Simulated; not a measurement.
Re:

```
Re
1.0
     2.76080    0.00000    0.00000
    -1.38040    2.39092    0.00000
     0.00000    0.00000    4.45820
Re
2
Direct
  0.66667 0.33333 0.75000
  0.33333 0.66667 0.25000
```

Base run:

- Program: an electronic-structure code
- Functional: revPBE
- Potentials or basis: all-electron LAPW, scalar-relativistic
- Cutoff: 281 eV (chosen from the basis error)
- Basis error allowed: 0.001 eV/atom
- k mesh: 11 × 11 × 6
- Occupations: fermi-dirac, width 0.05 eV
- Spin: no spin polarisation

Its results: pressure 8.9 GPa.

**Question.** After a change of settings the same cell gave: pressure 10.0 GPa. Which change was it?
A. functional from revPBE to LDA
B. functional from revPBE to r2SCAN
C. functional from revPBE to RPBE

**Answer.** C.

Runs at the PBE level aren't shown here.

Timing: 4 timed runs behind this (inputs of 2 atoms) took 33 to 42 s of wall time each, on one thread of Arm Neoverse V1 or Arm Neoverse V2. The hosts were shared, and the program was a development build.
